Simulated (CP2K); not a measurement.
## AlNi under changes of volume

One of the cells (11.956 Å³/atom); the others are scaled copies at fixed shape and fractional positions:

```
CELL_PARAMETERS angstrom
2.88100 0.00000 0.00000
0.00000 2.88100 0.00000
0.00000 0.00000 2.88100
ATOMIC_POSITIONS crystal
Ni 0.50000 0.50000 0.50000
Al 0.00000 0.00000 0.00000
```

| Item | Value |
| --- | --- |
| Program | CP2K 2026.2 |
| Functional | LDA |
| Potentials or basis | GTH_POTENTIALS Ni GTH-PADE-q18, Al GTH-PADE-q3; TZVP-MOLOPT-SR-GTH, TZVP-MOLOPT-PBE-GTH basis |
| Density cutoff | 8163 eV |
| k mesh | 9 × 9 × 9 |
| Occupations | fermi-dirac, width 0.05 eV |
| Spin | collinear spin, ferromagnetic start |
| Starting moments | [1.0, 0.0] μB |

| volume (Å³/atom) | energy over the lowest point (meV/atom) | pressure (GPa) |
| --- | --- | --- |
| 11.239 | 0.00 | 0.0 |
| 11.478 | 2.95 | -3.8 |
| 11.717 | 11.24 | -7.2 |
| 11.956 | 24.31 | -10.2 |
| 12.196 | 41.63 | -12.9 |
| 12.435 | ? | ? |
| 12.674 | 87.29 | -17.4 |

Q: What does the run at 12.435 Å³/atom give?

A: Energy over the lowest point 62.77 meV/atom; pressure -15.3 GPa.

Worked out: A Birch-Murnaghan fit of order 3 (a polynomial in V^(-2/3)) to the other rows has its minimum at 11.23 Å³/atom, just outside them, with B0 = V·E''(V) = 187 GPa and B' = 4.2. It gives 62.77 meV/atom at 12.435 Å³/atom, against the run's 62.77, and -dE/dV = -15.3 GPa, against -15.3.

Energies are extrapolated to zero smearing.

Caveats: the basis of atomic orbitals isn't converged, which shifts pressures, moduli and gaps.

Run times: 7 timed runs behind this (LDA single point; inputs of 2 atoms) took 99 s to 2.3 min of wall time each (median 2.2 min), on one thread of Intel Xeon Platinum 8259CL (Skylake/Cascade Lake). Launch command: `OMP_NUM_THREADS=1 cp2k.psmp -i alni_eos.inp -o alni_eos.out`. The hosts were shared with other jobs.
